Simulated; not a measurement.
BN: Si on a B site

Theory: DFT PBE, scalar-relativistic, plane waves, PAW. Settings: 420 eV cutoff, 3×3×3 k-mesh, Gaussian smearing of 0.01 eV, collinear spin in charge 0 alone.

Host crystal, relaxed:

```
B N
1.0
     0.00000    1.81233    1.81233
     1.81233    0.00000    1.81233
     1.81233    1.81233    0.00000
B N
1 1
Direct
  0.00000 0.00000 0.00000
  0.75000 0.75000 0.75000
```

Supercell of 16 atoms, rows in host cell vectors: 0 -2 2; 0 0 2; -2 0 2. Atoms relax at the host's cell from a start displaced at random by 0.06 Å near the defect, so other minima may exist. The cell is small, so energies carry finite-size errors of tenths of an eV. The host's Kohn–Sham gap is 4.46 eV.

Starting moments were lost in some runs.

Defect: Si on a B site at (0.000, 0.000, 0.000) of the host cell, charge 0.

**Question.** Give the relaxed supercell.

**Answer.**
```xyz
16
Lattice="0.0000 3.6247 -3.6247 3.6247 3.6247 0.0000 3.6247 0.0000 -3.6247" Properties=species:S:1:pos:R:3 pbc="T T T"
Si    1.8219   -0.0172   -1.8376
B     3.6091    1.8201   -1.8201
B     1.8053    1.8203   -3.6240
B     3.6088    3.6236   -3.6238
B     3.6096   -0.0165   -3.6244
B     5.4454    1.8193   -3.6244
B     3.6095    1.8195   -5.4603
B     5.4339    3.6198   -5.4488
N     0.8532    0.9511   -0.8679
N     2.7084    2.7206   -0.9178
N     0.9030    2.7207   -2.7232
N     2.7083    4.5260   -2.7232
N     2.7691    0.9713   -2.7837
N     4.4579    2.6601   -2.7836
N     2.7683    2.6605   -4.4731
N     4.5244    4.5292   -4.5392
```
Around the defect: 2 N at 1.66 Å, 1 N at 1.67 Å, 1 N at 1.68 Å. The run ended with a moment of 0.26 μB, which may not be the ground spin state.

Cost: 3 runs of about 5.6 core-minutes in all, on Arm Neoverse V1 (shared hosts).